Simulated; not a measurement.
Equilibrium volume of GdRh by functional

```xyz
2
Lattice="3.4350 0.0000 0.0000 0.0000 3.4350 0.0000 0.0000 0.0000 3.4350" Properties=species:S:1:pos:R:3 pbc="T T T"
Gd    0.0000    0.0000    0.0000
Rh    1.7175    1.7175    1.7175
```

The cell is COD entry 1523669, as deposited and not checked against the literature; nothing was relaxed.

Semilocal functionals without a Hubbard term describe localised f shells poorly; where the shell is localised, the real material differs.

The magnetic state is the one reached from the start moments; no search over orders was made, so it needn't be the ground state.

Spin–orbit coupling is left out, though it moves levels of the heavy atoms by tenths of an eV or more.

All-electron LAPW, scalar-relativistic.

Numerical set-up: a Γ-centred 10×10×10 k mesh, Fermi–Dirac smearing of 0.05 eV, basis error target 1 meV/atom, spin-polarised from start moments Gd1 7 μB.

With PBE, a Birch–Murnaghan fit over five volumes gives V0 = 20.77 Å³/atom, B0 = 102.8 GPa and B0′ = 4.35. At the listed cell (20.27 Å³/atom) the functionals give these pressures:

```csv
functional,P (GPa)
PBE,2.66
LDA,-6.54
PBEsol,-2.90
r²SCAN,1.31
```

Question: Taking the stiffness at this cell, B = B0 + B0′P = 114.3 GPa, to hold for all functionals, estimate each one's zero-pressure volume for this shape.

Answer: Murnaghan's form from the cell, V0 = V (1 − B0′P/B)^(−1/B0′), gives LDA 19.26, PBEsol 19.78, r²SCAN 20.50 Å³/atom, against 20.77 for PBE; in length, LDA -2.5 %, PBEsol -1.6 %, r²SCAN -0.4 % from PBE. Each functional's own stiffness differs, by 20 to 30 % at times, and the shifts of volume are uncertain by as much.

Question: A second LDA run at V/V(cell) = 0.96 gives -2.16 GPa. Use both LDA points to improve its estimate.

Answer: The mean modulus over that step is −ΔP/Δln V = 107 GPa. A Murnaghan curve with the same B0′ through both points has B0 = 126 GPa and V0 = 19.11 Å³/atom, which replaces the first estimate of 19.26.

Question: A second r²SCAN run at V/V(cell) = 0.96 gives 6.36 GPa. Use both r²SCAN points to improve its estimate.

Answer: The mean modulus over that step is −ΔP/Δln V = 124 GPa. A Murnaghan curve with the same B0′ through both points has B0 = 107 GPa and V0 = 20.51 Å³/atom, which confirms the first estimate of 20.50.

Run times: 10 timed runs behind this (inputs of 2 atoms) took 66 s to 3.7 min of wall time each (median 75 s), on one thread of Arm Neoverse V1 (where recorded). Some hosts were shared, so the times are rough. The program was a development build.
